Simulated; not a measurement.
## Calculated with an electronic-structure code: TiPbO$_{3}$, settings compared

Run with:

```bash
dft run input.yaml --threads 1 --pin off --max-ram 2560MiB --backend cpu --events-out ev --progress --plain --runs-dir out
```

input.yaml:

```yaml
crystal:
  lattice:
    - [3.92049171, 0.0, 3.92049171]
    - [0.0, 3.92049171, 0.0]
    - [3.92049171, 0.0, -3.92049171]
  atoms:
    - { symbol: Pb, position: [0.0, 0.0, 0.0] }
    - { symbol: Pb, position: [0.5, 0.0, 0.5] }
    - { symbol: Ti, position: [0.0, 0.5, 0.5] }
    - { symbol: Ti, position: [0.5, 0.5, 0.0] }
    - { symbol: O, position: [0.25, 0.5, 0.75] }
    - { symbol: O, position: [0.75, 0.5, 0.25] }
    - { symbol: O, position: [0.0, 0.0, 0.5] }
    - { symbol: O, position: [0.5, 0.0, 0.0] }
    - { symbol: O, position: [0.25, 0.5, 0.25] }
    - { symbol: O, position: [0.75, 0.5, 0.75] }
  symmetry: { tolerance: 0.0003 }
kpoints:
  mp_grid: { grid: [3, 5, 3], shift: [0, 0, 0] }
magnetization:
  spin_polarized: false
scf:
  occupations: { method: methfessel_paxton, width: 0.034 }
hamiltonian:
  pseudopotentials: { kind: paw }
  xc: pbe
  hubbard:
    projectors: all-electron-ortho-atomic
    sites: [{ species: Ti, l: d, u_eff: 6.35 }]
basis:
  ecutwfc: 420
output:
  forces: true
  stress: true
  eigenvalues: true
```

Origin of the cell: a database entry, scaled a little.

Output of this run (shortened):

```
Pb: projections on atomic orbitals take those of the free atom [Xe 4f14] 5d10 6s2 6p2, of charge +0.00 (hamiltonian.pseudopotentials.projection_atoms); the dataset's partial waves leave at mo […]
Ti: projections on atomic orbitals take those of the free atom [Ne] 3s2 3p6 3d2 4s2, of charge +0.00 (hamiltonian.pseudopotentials.projection_atoms); the dataset's partial waves leave at most […]
O: projections on atomic orbitals take those of the free atom [He] 2s2 2p4, of charge +0.00 (hamiltonian.pseudopotentials.projection_atoms); the dataset's partial waves leave at most 1.9e-8 o […]
Pseudopotentials: kind: paw
Pseudopotential: Pb, paw, valence charge 14, recommended cutoff 420 eV (normal), Pb.paw
Pseudopotential: Ti, paw, valence charge 12, recommended cutoff 420 eV (normal), Ti.paw
Pseudopotential: O, paw, valence charge 6, recommended cutoff 420 eV (normal), O.paw
Functional definition: PBE
  exchange = pbe_x(kappa = kappa, mu = beta*pi^2/3)
  correlation = pbe_c(beta = beta)
Crystal: 10 atoms, lattice volume = 120.518 Å³
Basis set: ecut = 420 eV, 2369 PW (Γ), exchange–correlation on 80×54×80 points (8 copies of the dense FFT grid, shifted against one another)
[… 10 lines left out …]
Initial density: superposition of atomic densities (chi_scale 0.1, normalization cell, long waves of neutral atoms under a Hubbard term (reshape's long-wave potential 0.00 eV rms, cloud 2.26 Å wide))
Functional: x = pbe(κ = 0.804, μ = 0.219515), c = pbe(β = 0.066725)
SCF iter   1: F=—  HF=-32215.860486 eV  Δρ=8.49e-2  dr2=9.85e0
SCF iter   2: F=—  HF=-32214.200059 eV  S|Δr|=    0.00e0  Δρ=4.43e-2  dr2=1.69e0  defer=19
SCF iter   3: F=—  HF=-32214.052964 eV  S|Δr|=    0.00e0  Δρ=2.12e-2  dr2=5.32e-1  defer=21
SCF iter   4: F=—  HF=-32214.052212 eV  S|Δr|=    0.00e0  Δρ=9.21e-3  dr2=1.34e-1  defer=21
SCF iter   5: F=—  HF=-32214.040729 eV  S|Δr|=    0.00e0  Δρ=1.91e-3  dr2=5.95e-3  defer=20
SCF iter   6: F=—  HF=-32214.041203 eV  S|Δr|=    0.00e0  Δρ=3.56e-4  dr2=1.81e-4  defer=20
SCF iter   7: F=—  HF=-32214.041293 eV  S|Δr|=    0.00e0  Δρ=2.25e-4  dr2=5.19e-5  defer=20
SCF iter   8: F=—  HF=-32214.041295 eV  S|Δr|=    0.00e0  Δρ=5.25e-5  dr2=2.78e-6  defer=20
SCF iter   9: F=—  HF=-32214.041298 eV  S|Δr|=    0.00e0  Δρ=1.78e-5  dr2=4.49e-7  defer=20
SCF iter  10: F=-32214.041298 eV  HF=-32214.041298 eV  S|Δr|=    0.00e0  Δρ=2.14e-6  dr2=5.28e-9
SCF 1 converged in 10 iterations: F = -32214.041298 eV  dr2 = 5.28e-9
SCF converged after 10 iterations
Stability not checked: this state was not tested for a lower state beside it, because cold or Methfessel-Paxton smearing, or corrected tetrahedra, fill the levels in a way that the test cannot read (fill_not_monotonic; […]
Free energy (F): -32214.041298 eV
Harris-Foulkes:  -32214.041298 eV  (|F-HF|=7.75e-10)
Internal energy: -32214.041298 eV  (E = F + TS)
E sigma→0 (E₀):  -32214.041298 eV
Fermi energy:    12.487387 eV
--- Per-component energies (eV) ---
  E_band       = -293.053658
  E_kinetic    = 2173.899507
  E_local      = -5038.288501  (includes V_loc(G=0)·N_el)
  E_nonlocal   = 988.492902
  E_hartree    = 1929.566873
  E_xc         = -1088.319662
  E_vxc        = -1085.162719  (∫ρ·V_xc dr)
  E_hubbard    = 9.935530  (on-site DFT+U / exact-exchange correction)
  E_vhub       = 6.985560  (the Hubbard potential's part of the band-sum identity)
  E_paw        = -23838.298082  (= ΣΔE_a)
  E_vpaw       = -1198.125838  (= ΣTr[D̂ρ^β])
  E_aug_tail   = 0.014853  (compensation charges beyond the density's cutoff)
  E_ewald      = -7351.044717
  E_smearing   = -0.000000  (= −TS)
  Σ components = -32214.041298   (vs F -32214.041298, Δ=0.00e0)
--- Forces (eV/Å), atoms counted from 1 ---
[… 6 lines left out …]
  atom   7  O      0.000000    -0.000000    -0.000000
  atom   8  O      0.000000    -0.000000    -0.000000
  atom   9  O      0.000000    -0.000000     0.000000
  atom  10  O      0.000000    -0.000000     0.000000
  max |Σ_I F_I| component: 0.0 eV/Å
--- Stress (GPa, compression-positive) ---
        8.951769       0.000000       0.000000
        0.000000       9.180989       0.000000
       -0.000000       0.000000       8.951769
  P = ⅓ Tr σ = 9.0282 GPa (90.282 kbar)
Occupation matrices written to <dir>
```

The same input was run again with these changes:

1. `hamiltonian.hubbard` { projectors: all-electron-ortho-atomic, sites: [{ species: Ti, l: d, u_eff: 6.35 }] } → { sites: [{ species: Ti, l: d, u_eff: 8.0 }], double_counting: fll }
2. `basis.ecutrho_ratio` default → 6; `scf.initial_density.chi_scale` default → 0.0
3. `magnetization` { spin_polarized: false } → { spin_polarized: true } (starts: ferro); typed moments: Pb1 3, Pb2 3, Ti3 3, Ti4 1, O5 1, O6 1, O7 1, O8 1, O9 1, O10 3
4. `total_charge` default → 0.5; `scf.max_iter` default → 50

```tsv
run	end	SCF iterations	P (GPa)	max force component (eV/Å)	gap on mesh (eV)	moment (μB)	ΔE(σ→0) (meV/atom)
base	converged	10	9.03	0.000	2.82	–	0
1	converged	10	9.87	0.000	3.14	–	–
2	converged	11	9.03	0.000	2.82	–	0.00
3	converged	24	9.03	0.000	2.82	0.00	0.00
4	converged	11	–	0.000	–	–	–
```

Energies are compared only where functional, datasets, charge and starting cell are the same.

Not properties of the system: run 4 (a charge that the system can't hold).

Caveats of the base run: no spin-orbit coupling, though heavy elements are present.

Run 3: a starting moment was lost; typed moments were cut to what the open shells hold.
Run 4: charged cell with a uniform background, whose pressure depends on convention; the k mesh is coarse if the cell is a metal.

Time of the base run: 6.3 s of wall time on 1 CPU thread(s) of a shared host, from the program's own first density.
